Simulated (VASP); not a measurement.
**Ni3S2 (Heazlewoodite) under changes of volume**

One of the cells (13.875 Å³/atom); the others are scaled copies at fixed shape and fractional positions:

```xyz
5
Lattice="2.8923 1.6698 2.3940 -2.8923 1.6698 2.3940 0.0000 -3.3397 2.3940" Properties=species:S:1:pos:R:3 pbc="T T T"
Ni   -1.4635    0.0000    3.5911
Ni    0.7317    1.2674    3.5911
Ni    0.7317   -1.2674    3.5911
S     0.0000    0.0000    5.3507
S     0.0000    0.0000    1.8314
```

- Program: VASP 6.6.1
- Functional: PBE
- Potentials or basis: VASP PAW PBE potentials, release 64 (Ni, S)
- Cutoff: 520 eV
- k mesh: 7 × 7 × 7
- Occupations: fermi-dirac, width 0.05 eV
- Spin: collinear spin, ferromagnetic start
- Starting moments: [1.0, 1.0, 1.0, 0.0, 0.0] μB

```csv
volume (Å³/atom),energy over the lowest point (meV/atom),pressure (GPa),largest force (eV/Å)
12.787,18.63,9.1,0.466
13.059,6.38,5.4,0.325
13.331,0.00,2.2,0.264
13.875,2.32,-3.3,0.157
14.147,?,?,?
14.419,21.14,-7.6,0.266
```

What does the run at 14.147 Å³/atom give?

Energy over the lowest point 9.91 meV/atom; pressure -5.6 GPa; largest force 0.168 eV/Å.

Worked out: A Birch-Murnaghan fit of order 3 (a polynomial in V^(-2/3)) to the other rows has its minimum at 13.53 Å³/atom with B0 = V·E''(V) = 140 GPa and B' = 4.9 at fixed shape and positions, which overstates the stiffness. It gives 9.90 meV/atom at 14.147 Å³/atom, against the run's 9.91, and -dE/dV = -5.6 GPa, against -5.6.

Energies are extrapolated to zero smearing.

Run times: 6 timed runs behind this (PBE equation of state; inputs of 5 atoms) took 3.7 to 5 min of wall time each (median 4.4 min), on one MPI rank of AMD EPYC 7R43 (Zen 3). Launch command: `mpirun -np 1 vasp_std > vasp.out`. The hosts were shared with other jobs, which can slow a run.
